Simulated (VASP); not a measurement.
A run of VASP 6.6.1 is set up as follows.

File INCAR:

```
PREC     = Accurate       # precision mode
ENCUT    = 520            # plane-wave cutoff, eV
EDIFF    = 1E-6           # SCF threshold, eV
ISMEAR   = 0              # smearing method
SIGMA    = 0.02           # smearing width, eV
LREAL    = False          # projectors in reciprocal space
LASPH    = True           # aspherical terms in the spheres
NELM     = 80             # most SCF steps
ALGO     = Normal         # electronic algorithm
ISIF     = 2              # what is computed and relaxed
LWAVE    = False          # write WAVECAR
LCHARG   = False          # write CHGCAR
LMAXMIX  = 4              # l up to which the mixer works
GGA      = PS             # functional
NBANDS   = 60             # bands
```

Contents of KPOINTS:

```
regular mesh
0
Gamma
  4 4 4
```

Contents of POSCAR:

```
ZrO2
1.0
    5.1264700000      0.0000000000     -0.0224900000
    0.0000000000      5.2163800000      0.0000000000
   -0.8540200000      0.0000000000      5.2235600000
Zr O
4 8
Direct
    0.2772600000      0.0429400000      0.2094900000
    0.7227400000      0.5429400000      0.2905100000
    0.7227400000      0.9570600000      0.7905100000
    0.2772600000      0.4570600000      0.7094900000
    0.0711000000      0.3383900000      0.3398400000
    0.9289000000      0.8383900000      0.1601600000
    0.9289000000      0.6616100000      0.6601600000
    0.0711000000      0.1616100000      0.8398400000
    0.4483700000      0.7578900000      0.4800400000
    0.5516300000      0.2578900000      0.0199600000
    0.5516300000      0.2421100000      0.5199600000
    0.4483700000      0.7421100000      0.9800400000
```

KPOINTS_OPT

```
path GYHCEM1AXH1,MDZ,YD
20
line-mode
reciprocal
 0.0000000000  0.0000000000  0.0000000000  G
 0.0000000000  0.0000000000  0.5000000000  Y

 0.0000000000  0.0000000000  0.5000000000  Y
-0.4316120923  0.0000000000  0.5738303102  H

-0.4316120923  0.0000000000  0.5738303102  H
-0.5000000000  0.0000000000  0.5000000000  C

-0.5000000000  0.0000000000  0.5000000000  C
-0.5000000000  0.5000000000  0.5000000000  E

-0.5000000000  0.5000000000  0.5000000000  E
-0.5683879077  0.5000000000  0.4261696898  M1

-0.5683879077  0.5000000000  0.4261696898  M1
-0.5000000000  0.5000000000  0.0000000000  A

-0.5000000000  0.5000000000  0.0000000000  A
-0.5000000000  0.0000000000  0.0000000000  X

-0.5000000000  0.0000000000  0.0000000000  X
-0.5683879077  0.0000000000  0.4261696898  H1

-0.4316120923  0.5000000000  0.5738303102  M
 0.0000000000  0.5000000000  0.5000000000  D

 0.0000000000  0.5000000000  0.5000000000  D
 0.0000000000  0.5000000000  0.0000000000  Z

 0.0000000000  0.0000000000  0.5000000000  Y
 0.0000000000  0.5000000000  0.5000000000  D
```

Potentials or basis: VASP PAW PBE potentials, release 64 (Zr_sv, O).

The run is started by

```sh
$ cat potpaw_PBE.64/Zr_sv/POTCAR potpaw_PBE.64/O/POTCAR > POTCAR
$ mpirun -np 1 vasp_std > vasp.out
```

Task: What does it give for the largest force?

Result: 0.007 eV/Å.

Task: Estimate the band gap along the path.

Result: 3.58 eV, indirect (least direct gap 3.63 eV).

Stress tensor (GPa, compression positive):
```
0.24 0.00 0.00
0.00 0.17 0.00
0.00 0.00 0.15
```

Caveat: the PAW data sets were made with another functional, which shifts forces and pressure a little.

**Experimental background.**

From “The Role of Oxygen Vacancies in Phase Transition and the Optical Absorption Properties within Nanocrystalline ZrO2”, 2024, pmc:11173411, for a bulk crystal of ZrO2: band gap 5.83 eV (direct).

Measured direct gap of ZrO2: 5.83 eV (direct; quoted in “The Role of Oxygen Vacancies in Phase Transition and the Optical Absorption Properties within Nanocrystalline ZrO2”, 2024, pmc:11173411). This calculation gives 3.63 eV (-2.20 eV). Spin-orbit coupling on Zr is left out. The value is that of PBEsol, without temperature or zero-point motion. Semilocal functionals fall short of measured gaps as a rule.

Cost: the PBEsol band structure behind this (12 atoms in its input) needed 17 min of wall time on one MPI rank of Intel Xeon Platinum 8488C (Sapphire Rapids). The host was shared with other jobs.
